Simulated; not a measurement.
Crystal: GdAg.

```
Gd Ag
1.0
     3.65300    0.00000    0.00000
     0.00000    3.65300    0.00000
     0.00000    0.00000    3.65300
Gd Ag
1 1
Direct
  0.50000 0.50000 0.50000
  0.00000 0.00000 0.00000
```

Base run:

```yaml
Program: an electronic-structure code
Functional: LDA
Potentials_or_basis: all-electron LAPW, scalar-relativistic
Cutoff: 203 eV
Density_cutoff: 811 eV
Basis_error_allowed: 0.001 eV/atom
k_mesh: 7 × 7 × 7
Occupations: fermi-dirac, width 0.05 eV
Spin: collinear spin, ferromagnetic start
Starting_moments: "[7.0, 0.0] μB"
```

Its results: pressure -4.7 GPa; net moment 7.20 μB per cell; site moments Gd +7.04; Ag +0.05 μB.

**Question.** After a change of settings the same cell gave: pressure 0.0 GPa; net moment 7.73 μB per cell; site moments Gd +7.41; Ag +0.09 μB. Which change was it?
A. functional from LDA to PBEsol
B. functional from LDA to PBEsol; k mesh from 7 × 7 × 7 to 5 × 5 × 5
C. functional from LDA to PBEsol; hubbard terms from none to Ag d U = 2 eV, Gd f U = 2 eV
D. functional from LDA to r2SCAN

**Answer.** D.

Caveats: an open f shell can end in a state above the lowest.

Not every run made on this cell is shown here.

Cost: 9 timed runs behind this (inputs of 2 atoms) took 22 to 75 s of wall time each (median 42 s), on 2 threads of various Arm Neoverse and Intel Xeon processors. Of these: LDA band structure, 22 s; r2SCAN band structure, 39 s. Each time covers all that its run computed. The hosts were shared, so the times are rough. The program was a development build.
